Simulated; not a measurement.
# Two inputs for KB₃H₃

This input was run with an electronic-structure code:

```yaml
crystal:
  lattice:
    - [0.0, 4.4195, 4.4195]
    - [4.4195, 0.0, 4.4195]
    - [4.4195, 4.4195, 0.0]
  atoms:
    - { symbol: K, position: [0.25, 0.25, 0.25] }
    - { symbol: K, position: [0.75, 0.75, 0.75] }
    - { symbol: B, position: [0.8617911015, 0.1382088985, 0.1382088985] }
    - { symbol: B, position: [0.1382088985, 0.8617911015, 0.1382088985] }
    - { symbol: B, position: [0.1382088985, 0.8617911015, 0.8617911015] }
    - { symbol: B, position: [0.8617911015, 0.1382088985, 0.8617911015] }
    - { symbol: B, position: [0.1382088985, 0.1382088985, 0.8617911015] }
    - { symbol: B, position: [0.8617911015, 0.8617911015, 0.1382088985] }
    - { symbol: H, position: [0.7252377075, 0.2747622925, 0.2747622925] }
    - { symbol: H, position: [0.2747622925, 0.7252377075, 0.2747622925] }
    - { symbol: H, position: [0.2747622925, 0.7252377075, 0.7252377075] }
    - { symbol: H, position: [0.7252377075, 0.2747622925, 0.7252377075] }
    - { symbol: H, position: [0.2747622925, 0.2747622925, 0.7252377075] }
    - { symbol: H, position: [0.7252377075, 0.7252377075, 0.2747622925] }
kpoints:
  mp_grid: { grid: [7, 7, 7] }
scf:
  occupations: { method: fermi_dirac, width: 0.05 }
hamiltonian:
  xc: lda
  pseudopotentials: { kind: paw }
output:
  forces: true
  stress: true
  populations: true
  efg:
    quadrupole_moments_barn: { K: 0.0603, B: 0.04059, H: 0.00285783 }
    contact_densities: true
```

```sh
dft run input.yaml --threads 1 --pin off --max-ram 2560MiB --backend cpu --events-out ev --progress --plain --runs-dir out
```

It converged. Of its output the block on the nuclei alone is shown, without the SCF iterations, energies, forces and stress (one atom of each set):

```
--- PAW observables at the nuclei: V_zz in 10²¹ V/m², potentials from the cell's mean, atoms counted from 1 ---
  atom   1  K  V_zz =    +0.000000   η = 0.0000   by run symmetry: forbidden   C_q = +0.0000 MHz
            electrostatic potential = -2061.472035 V   contact ρ = 34516.410108 e/Å³
  atom   3  B  V_zz =    -0.631631   η = 0.0000   by run symmetry: allowed   C_q = -0.6199 MHz
            electrostatic potential = -320.425262 V   contact ρ = 475.465313 e/Å³
  atom   9  H  V_zz =    +1.899811   η = 0.0000   by run symmetry: allowed   C_q = +0.1313 MHz
            electrostatic potential = -37.664230 V   contact ρ = 2.947012 e/Å³
```

Question: Can these gradients be trusted, and how do they compare with a run on standard settings?

Answer: As results of these settings, within the limits told below. Against the standard input the change is `hamiltonian.xc`: pbe → lda. A site carries the number of its first atom; V_zz in 10²¹ V/m².

```tsv
site	V_zz standard	η standard	V_zz here	η here
B	-0.56	0.00	-0.63	0.00
H	1.90	0.00	1.90	0.00
```

The largest change of V_zz is on B, from -0.56 to -0.63. In per cent, |V_zz| changes by +12 on B, 0 on H (all sites that start above 0.5). Sites without a gradient aren't listed. At these positions, which the reference run relaxed to, the changed run has forces up to 0.5 eV/Å, so its atoms aren't at their own equilibrium.

On the reference run: The entry's hydrogen positions were far off; the other atoms hardly move on relaxation.

Of two timed runs behind this (inputs of 14 atoms), the shorter took 7.8 s of wall time and the longer 29 s, on one thread of Arm Neoverse V2. The hosts were shared with other jobs. The program was a development build.
